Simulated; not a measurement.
**Ti3Zn2O8: do the settings matter for the field gradients?**

Cell: a Materials Project structure (computed, not necessarily an observed phase).

Space group P6_3mc (No. 186); a = 5.9669, c = 9.5532 Å, γ = 120.00°.

| site | Wyckoff | site symmetry | x | y | z |
| --- | --- | --- | --- | --- | --- |
| Ti | 6c | .m. | 0.8373 | 0.1627 | 0.7435 |
| Zn7 | 2b | 3m. | 0.3333 | 0.6667 | 0.5288 |
| Zn9 | 2b | 3m. | 0.3333 | 0.6667 | 0.9177 |
| O11 | 6c | .m. | 0.1629 | 0.3259 | 0.6457 |
| O17 | 6c | .m. | 0.4819 | 0.9639 | 0.3656 |
| O21 | 2a | 3m. | 0.0000 | 0.0000 | 0.8498 |
| O23 | 2b | 3m. | 0.6667 | 0.3333 | 0.6329 |

One atom of each set is listed.

Reference run. Level of theory: DFT, PBE, plane waves and PAW, scalar-relativistic, 420 eV cutoff, Γ-centred 5×5×3 k-points, Fermi–Dirac smearing 0.02 eV.

Q: The input is changed as follows: `hamiltonian.xc`: pbe → r2scan. What happens to V_zz (10²¹ V/m²) and η?

A: 

```tsv
site	V_zz reference	η reference	V_zz changed	η changed
Ti	4.00	0.26	3.95	0.25
Zn7	-1.47	0.00	-1.43	0.00
Zn9	3.85	0.00	3.93	0.00
O11	2.99	0.64	2.88	0.85
O17	3.16	0.14	3.05	0.32
O21	-0.20	0.00	-0.38	0.00
O23	2.26	0.00	1.99	0.00
```

The largest change of V_zz is on O23, from 2.26 to 1.99. In per cent, |V_zz| changes by -1 on Ti, -3 to +2 on Zn, -12 to -4 on O (all sites that start above 0.5). Where |V_zz| stays above 0.1, η moves most on O11, from 0.64 to 0.85. The cutoff that the program takes moves with it, from 420 to 500 eV. At these positions the changed run has forces up to 0.5 eV/Å, so its atoms aren't at their own equilibrium. Its pressure is -7 GPa, against -1 GPa in the reference run. SCF iterations: 9 and 11.

Cost: of two timed runs behind this (inputs of 26 atoms), the shorter took 73 s of wall time and the longer 2.4 min, on one thread of Arm Neoverse V1. Launch command: `dft run input.yaml --threads 1 --pin off --max-ram 2560MiB --backend cpu --events-out ev --progress --plain --runs-dir out`. The hosts were shared, and the program was a development build.
